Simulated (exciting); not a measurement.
# Si (P6/mmm) in exciting: notebook

Aim: see how the results for Si move with the level of theory and the settings. Levels: G96LYP, BLYP+D2. Tasks: density of states, band structure.

All numbers are computed with exciting sodium; they aren't measurements. Logs are shortened: lines on timing, memory, paths and dates and some standing lists are left out, and cuts for length are marked.

**1. The crystal as given**

Symmetry: P6/mmm, No. 191, hexagonal system. Conventional cell: a = 2.621 Å, b = 2.621 Å, c = 2.466 Å, α = 90.00°, β = 90.00°, γ = 120.00°. Around Si (site symmetry 6/mmm) lie 8 Si at 2.47 to 2.62 Å.

This isn't the form of Si at room conditions, which is diamond.

**2. Density of states, G96LYP, spin-orbit coupling, no magnetisation (cell strained at random at fixed volume)**

input.xml reads:

```xml
<input>
  <title>Si</title>
  <structure speciespath="./" tshift="false">
    <crystal scale="1.88972612463">
      <basevect>2.606058000000 0.008159000000 0.018111000000</basevect>
      <basevect>-1.295963000000 2.292034000000 -0.001722000000</basevect>
      <basevect>0.017045000000 0.007970000000 2.451437000000</basevect>
    </crystal>
    <species speciesfile="Si.xml" rmt="1.6">
      <atom coord="0.073965000000 0.034306000000 0.018441000000"/>
    </species>
  </structure>
  <groundstate do="fromscratch" ngridk="8 8 8" rgkmax="6.5" gmaxvr="14" lmaxapw="10" lmaxmat="10" lmaxvr="8" stype="Gaussian" swidth="0.00183747" nempty="16" ValenceRelativity="iora*" epsengy="1e-05" epspot="1e-05" maxscl="60" outputlevel="normal" cfdamp="0.1">
    <libxc exchange="XC_GGA_X_G96" correlation="XC_GGA_C_LYP"/>
    <spin spinorb="true"/>
  </groundstate>
  <properties>
    <dos nwdos="400" winddos="-0.3 0.3" inttype="tetra" ngrdos="100" nsmdos="2" lmirep="true"/>
  </properties>
</input>
```

Potentials or basis: all-electron LAPW+lo, shipped species files, valence relativity iora*.

The run is started by

```bash
$ OMP_NUM_THREADS=1 exciting_smp
```

INFO.OUT:

```text
================================================================================
EXCITING SODIUM started
All units are atomic (Hartree, Bohr, etc.)
================================================================================

********************************************************************************
* Ground-state run starting from atomic densities                              *
********************************************************************************

++++++++++++++++++++++++++++++++++++++++++++++++++++++++++++++++++++++++++++++++
+ Starting initialization                                                      +
++++++++++++++++++++++++++++++++++++++++++++++++++++++++++++++++++++++++++++++++

 Lattice vectors (cartesian) :
      4.9247358849      0.0154182755      0.0342248298
     -2.4490151377      4.3313165283     -0.0032541084
      0.0322103818      0.0150611172      4.6325445418

 Reciprocal lattice vectors (cartesian) :
      1.2736652756      0.7201480388     -0.0111971894
     -0.0045011611      1.4480924301     -0.0046766751
     -0.0094128884     -0.0043031846      1.3563935012

 Unit cell volume                           :      98.9840335106
 Brillouin zone volume                      :       2.5059618672

 Species :    1 (Si)
     parameters loaded from                 :    Si.xml
     name                                   :    silicon
     nuclear charge                         :     -14.00000000
     electronic charge                      :      14.00000000
     atomic mass                            :   51196.73454000
     muffin-tin radius                      :       1.60000000
     # of radial points in muffin-tin       :     300

     atomic positions (lattice) :
       1 :   0.07396500  0.03430600  0.01844100

 Total number of atoms per unit cell        :       1

 Spin treatment                             :    spin-polarised
 Spin-orbit coupling is included
 Global magnetic field (cartesian) :        0.00000000   0.00000000   0.00000000
 non-collinear magnetisation

 Number of Bravais lattice symmetries       :       2
 Number of crystal symmetries               :       1

 k-point grid                               :       8    8    8
 Total number of k-points                   :     512
 k-point set is reduced with crystal symmetries

 R^MT_min * |G+k|_max (rgkmax)              :       6.50000000
 Species with R^MT_min                      :       1 (Si)
 Maximum |G+k| for APW functions            :       4.06250000
 Maximum |G| for potential and density      :      14.00000000

 G-vector grid sizes                        :      24    24    24
 Total number of G-vectors                  :    4553

 Maximum angular momentum used for
     APW functions                          :      10
     computing H and O matrix elements      :      10
     potential and density                  :       8
     inner part of muffin-tin               :       2

 Total nuclear charge                       :     -14.00000000
 Total electronic charge                    :      14.00000000
 Total core charge                          :      10.00000000
 Total valence charge                       :       4.00000000

 Number of empty states                     :      16
 Total number of valence states             :      38

 Maximum Hamiltonian size                   :     124
 Maximum number of plane-waves              :     120
 Total number of local-orbitals             :       4

 Exchange-correlation type                  :     100
     libxc; exchange: Gill 96; correlation: Lee, Yang & Parr (see libxc for references)

 Smearing scheme                            :    Gaussian
 Smearing width                             :       0.00183747

 Using multisecant Broyden potential mixing

++++++++++++++++++++++++++++++++++++++++++++++++++++++++++++++++++++++++++++++++
+ Ending initialization                                                        +
++++++++++++++++++++++++++++++++++++++++++++++++++++++++++++++++++++++++++++++++

********************************************************************************
* Groundstate module started                                                   *
********************************************************************************
 Output level for this task is set to normal

++++++++++++++++++++++++++++++++++++++++++++++++++++++++++++++++++++++++++++++++
+ Self-consistent loop started                                                 +
++++++++++++++++++++++++++++++++++++++++++++++++++++++++++++++++++++++++++++++++
 Density and potential initialised from atomic data

++++++++++++++++++++++++++++++++++++++++++++++++++++++++++++++++++++++++++++++++
+ SCF iteration number :    1                                                  +
++++++++++++++++++++++++++++++++++++++++++++++++++++++++++++++++++++++++++++++++
 Total energy                               :      -290.16820921
 _______________________________________________________________
 Fermi energy                               :         0.36723073
 Kinetic energy                             :       291.27012036
 Coulomb energy                             :      -560.38994767
 Exchange energy                            :       -20.46285881
 Correlation energy                         :        -0.58552308
 No external B-field energy in total energy

 DOS at Fermi energy (states/Ha/cell)       :        15.94522392

 Electron charges :
     core                                   :        10.00000000
     core leakage                           :         0.02757558
     valence                                :         4.00000000
     interstitial                           :         3.14723666
     charge in muffin-tin spheres :
                  atom     1    Si          :        10.85276334
     total charge in muffin-tins            :        10.85276334
     total charge                           :        14.00000000

 Moments :
     interstitial                 :     0.00000000    -0.00000000    -0.00000000
     moment in muffin-tin spheres :
         atom     1    Si         :    -0.00000026    -0.00000005    -0.00000000
     total moment in muffin-tins  :    -0.00000026    -0.00000005    -0.00000000
     total moment                 :    -0.00000026    -0.00000005    -0.00000000
[... 295 lines left out ...]
 Electron charges :
     core                                   :        10.00000000
     core leakage                           :         0.02757182
     valence                                :         4.00000000
     interstitial                           :         3.14755576
     charge in muffin-tin spheres :
                  atom     1    Si          :        10.85244424
     total charge in muffin-tins            :        10.85244424
     total charge                           :        14.00000000

 Moments :
     interstitial                 :    -0.00000011     0.00000034     0.00000001
     moment in muffin-tin spheres :
         atom     1    Si         :    -0.00000036     0.00000003     0.00000000
     total moment in muffin-tins  :    -0.00000036     0.00000003     0.00000000
     total moment                 :    -0.00000048     0.00000037     0.00000001

 RMS change in effective potential (target) :  0.921650E-07  ( 0.100000E-04)
 Absolute change in total energy   (target) :  0.695283E-06  ( 0.100000E-04)
 Charge distance                   (target) :  0.704277E-07  ( 0.100000E-04)

++++++++++++++++++++++++++++++++++++++++++++++++++++++++++++++++++++++++++++++++
| Convergency criteria checked for the last 2 iterations                       +
| Convergence targets achieved. Performing final SCF iteration                 +
++++++++++++++++++++++++++++++++++++++++++++++++++++++++++++++++++++++++++++++++
 Total energy                               :      -290.15376068
 _______________________________________________________________
 Fermi energy                               :         0.35842688
 Kinetic energy                             :       291.07785801
 Coulomb energy                             :      -560.19154700
 Exchange energy                            :       -20.45464018
 Correlation energy                         :        -0.58543152
 No external B-field energy in total energy

 DOS at Fermi energy (states/Ha/cell)       :        15.86440439

 Electron charges :
     core                                   :        10.00000000
     core leakage                           :         0.02757182
     valence                                :         4.00000000
     interstitial                           :         3.14755576
     charge in muffin-tin spheres :
                  atom     1    Si          :        10.85244424
     total charge in muffin-tins            :        10.85244424
     total charge                           :        14.00000000

 Moments :
     interstitial                 :    -0.00000011     0.00000034     0.00000001
     moment in muffin-tin spheres :
         atom     1    Si         :    -0.00000036     0.00000003     0.00000000
     total moment in muffin-tins  :    -0.00000036     0.00000003     0.00000000
     total moment                 :    -0.00000048     0.00000037     0.00000001

++++++++++++++++++++++++++++++++++++++++++++++++++++++++++++++++++++++++++++++++
+ Self-consistent loop stopped                                                 +
++++++++++++++++++++++++++++++++++++++++++++++++++++++++++++++++++++++++++++++++
 STATE.OUT is written

********************************************************************************
* Groundstate module stopped                                                   *
********************************************************************************

--------------------------------------------------------------------------------
- CAUTION! Warnings have been written in file WARNING.OUT !                    -
--------------------------------------------------------------------------------
================================================================================
| EXCITING SODIUM stopped                                                      =
================================================================================
```

Wall time 6.3 min (1 thread of AMD EPYC 7R43 (Zen 3), shared host); peak memory 0.15 GiB.

Results:

```yaml
Band_gap_on_the_k_mesh: none (metal or under the smearing width)
All_electrons_inside_the_program's_atomic_spheres: Si 10.85 (radii Si 1.6 bohr)
```

States per cell in windows of 1 eV (zero at the Fermi level; states under -8 eV left out):
```
from (eV)  total  Si1 p  Si1 s  Si1 d
     -8.0   0.30   0.01   0.06   0.00
     -7.0   0.26   0.02   0.04   0.00
     -6.0   0.32   0.03   0.03   0.00
     -5.0   0.35   0.04   0.03   0.00
     -4.0   0.39   0.05   0.02   0.00
     -3.0   0.50   0.08   0.02   0.01
     -2.0   0.43   0.07   0.02   0.01
     -1.0   0.34   0.05   0.02   0.01
      0.0   0.37   0.05   0.02   0.01
      1.0   0.35   0.05   0.02   0.01
      2.0   0.43   0.06   0.03   0.02
      3.0   0.45   0.06   0.03   0.02
      4.0   0.50   0.07   0.03   0.02
      5.0   0.56   0.09   0.03   0.03
      6.0   0.58   0.09   0.02   0.03
      7.0   0.57   0.10   0.02   0.03
```

Caveat: total energies with spin-orbit coupling aren't reliable in this program, so none is listed and the log's shouldn't be used.

**3. Band structure, BLYP+D2**

input.xml reads:

```xml
<input>
  <title>Si</title>
  <structure speciespath="./" tshift="false" cartesian="true">
    <crystal scale="1">
      <basevect>4.952108218017 0.000000000000 0.000000000000</basevect>
      <basevect>-2.476054109103 4.288651519077 0.000000000000</basevect>
      <basevect>0.000000000000 0.000000000000 4.660734323368</basevect>
    </crystal>
    <species speciesfile="Si.xml" rmt="2">
      <atom coord="0.000000000000 0.000000000000 0.000000000000"/>
    </species>
  </structure>
  <groundstate do="fromscratch" ngridk="12 12 11" rgkmax="6.5" gmaxvr="14" lmaxapw="10" lmaxmat="10" lmaxvr="8" stype="Gaussian" swidth="0.00099958" nempty="8" ValenceRelativity="iora*" epsengy="1e-05" epspot="1e-05" maxscl="60" outputlevel="normal">
    <libxc exchange="XC_GGA_X_B88" correlation="XC_GGA_C_LYP"/>
  </groundstate>
  <properties>
    <bandstructure>
      <plot1d>
        <path steps="120">
          <point coord="0 0 0" label="G"/>
          <point coord="0.5 0 0" label="M"/>
          <point coord="0.3333333333 0.3333333333 0" label="K"/>
          <point coord="0 0 0" label="G"/>
          <point coord="0 0 0.5" label="A"/>
          <point coord="0.5 0 0.5" label="L"/>
          <point coord="0.3333333333 0.3333333333 0.5" label="H"/>
          <point coord="0 0 0.5" label="A" breakafter="true"/>
          <point coord="0.5 0 0.5" label="L"/>
          <point coord="0.5 0 0" label="M" breakafter="true"/>
          <point coord="0.3333333333 0.3333333333 0" label="K"/>
          <point coord="0.3333333333 0.3333333333 0.5" label="H"/>
        </path>
      </plot1d>
    </bandstructure>
    <dos nwdos="300" winddos="-0.6 0.5" inttype="tetra" ngrdos="100" nsmdos="2"/>
    <chargedensityplot>
      <plot3d>
        <box grid="14 14 13">
          <origin coord="0 0 0"/>
          <point coord="1 0 0"/>
          <point coord="0 1 0"/>
          <point coord="0 0 1"/>
        </box>
      </plot3d>
    </chargedensityplot>
    <elfplot>
      <plot3d>
        <box grid="14 14 13">
          <origin coord="0 0 0"/>
          <point coord="1 0 0"/>
          <point coord="0 1 0"/>
          <point coord="0 0 1"/>
        </box>
      </plot3d>
    </elfplot>
    <exccplot>
      <plot3d>
        <box grid="14 14 13">
          <origin coord="0 0 0"/>
          <point coord="1 0 0"/>
          <point coord="0 1 0"/>
          <point coord="0 0 1"/>
        </box>
      </plot3d>
    </exccplot>
    <DFTD2/>
  </properties>
</input>
```

Potentials or basis: all-electron LAPW+lo, shipped species files, valence relativity iora*.

The run is started by

```bash
$ OMP_NUM_THREADS=1 exciting_smp
```

Wall time 18 s (1 thread of AMD EPYC 7R43 (Zen 3), shared host); peak memory 0.1 GiB.

It converged, with:

* Free energy: -7895.2537 eV
* Band gap on the k mesh: none (metal or under the smearing width)
* All electrons inside the program's atomic spheres: Si 11.76 (radii Si 2.0 bohr)
* Dispersion energy per atom: -0.278 eV

Levels at the corners of the path, in eV from the Fermi level:
```tsv
point	band 1	band 2	band 3	band 4	band 5	band 6	band 7
Γ	-13.99	7.52	8.06	10.27	10.27	12.41	12.41
M	-7.60	-6.58	5.19	6.66	12.79	15.46	17.13
K	-5.77	-4.36	-4.36	13.75	15.45	17.58	17.58
Γ	-13.99	7.52	8.06	10.27	10.27	12.41	12.41
A	-9.21	-6.95	13.78	13.78	15.06	15.06	16.66
L	-2.87	-2.05	-1.95	1.95	8.73	12.46	12.73
H	-1.03	-0.72	-0.72	0.88	4.28	4.28	22.72
A	-9.21	-6.95	13.78	13.78	15.06	15.06	16.66
L	-2.87	-2.05	-1.95	1.95	8.73	12.46	12.73
M	-7.60	-6.58	5.19	6.66	12.79	15.46	17.13
K	-5.77	-4.36	-4.36	13.75	15.45	17.58	17.58
H	-1.03	-0.72	-0.72	0.88	4.28	4.28	22.72
```

States per cell in windows of 1 eV (zero at the Fermi level; states under -8 eV left out):
```csv
from (eV),total
-8.0,0.28
-7.0,0.27
-6.0,0.31
-5.0,0.36
-4.0,0.39
-3.0,0.48
-2.0,0.42
-1.0,0.36
0.0,0.37
1.0,0.37
2.0,0.42
3.0,0.47
4.0,0.51
5.0,0.53
6.0,0.59
7.0,0.56
```

Caveat: the dispersion energy is computed afterwards and isn't part of the total energy.
